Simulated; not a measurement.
**Two inputs for SnS**

Cell: a structure deposited in the COD, its atoms then relaxed with PBE in this cell.

```cif
data_structure
_symmetry_space_group_name_H-M 'P 1'
_symmetry_Int_Tables_number 1
_cell_length_a 11.2000
_cell_length_b 3.9870
_cell_length_c 4.3340
_cell_angle_alpha 90.000
_cell_angle_beta 90.000
_cell_angle_gamma 90.000
_cell_volume 193.53
loop_
_atom_site_label
_atom_site_type_symbol
_atom_site_fract_x
_atom_site_fract_y
_atom_site_fract_z
_atom_site_occupancy
Sn1 Sn 0.11913 0.25000 0.11735 1
Sn2 Sn 0.38087 0.75000 0.61735 1
Sn3 Sn 0.61913 0.25000 0.38265 1
Sn4 Sn 0.88087 0.75000 0.88265 1
S5 S 0.85280 0.25000 0.47657 1
S6 S 0.64720 0.75000 0.97657 1
S7 S 0.35280 0.25000 0.02343 1
S8 S 0.14720 0.75000 0.52343 1
```

Sites (sets of like atoms) are named by element and the number of their first atom in this list.

Reference run. Computed with an electronic-structure code: DFT, PBE, plane waves and PAW (field gradients read without the response of the frozen cores, which leaves them typically 4 to 6 % off), scalar-relativistic, 420 eV cutoff, Γ-centred 3×7×7 k-points, Fermi–Dirac smearing 0.02 eV.

Q: The input is changed as follows: `kpoints.mp_grid.shift`: not typed → [0.5, 0.5, 0.5]; `scf.convergence.dr2_threshold`: not typed → 1e-11. What happens to V_zz (10²¹ V/m²) and η?

A: 

| site | atom | V_zz reference | η reference | V_zz changed | η changed |
| --- | --- | --- | --- | --- | --- |
| Sn | 1 | -10.48 | 0.34 | -10.48 | 0.33 |
| S | 5 | -3.03 | 0.00 | -2.97 | 0.01 |

The largest change of V_zz is on S, from -3.03 to -2.97. In per cent, |V_zz| changes by 0 on Sn, -2 on S (all sites that start above 0.5).

On the reference run: Without spin–orbit coupling (the program notes it for Sn) the gradients can shift by some per cent, and by up to a factor of two, as the program warns.

Time and hardware: of two timed runs behind this (inputs of 8 atoms), the shorter took 15 s of wall time and the longer 32 s, on one thread of Intel Xeon 6975P-C (Granite Rapids). Launch command: `dft run input.yaml --threads 1 --pin off --max-ram 3072MiB --backend cpu --events-out ev --progress --plain --runs-dir out`. The hosts were shared with other jobs. The program was a development build.
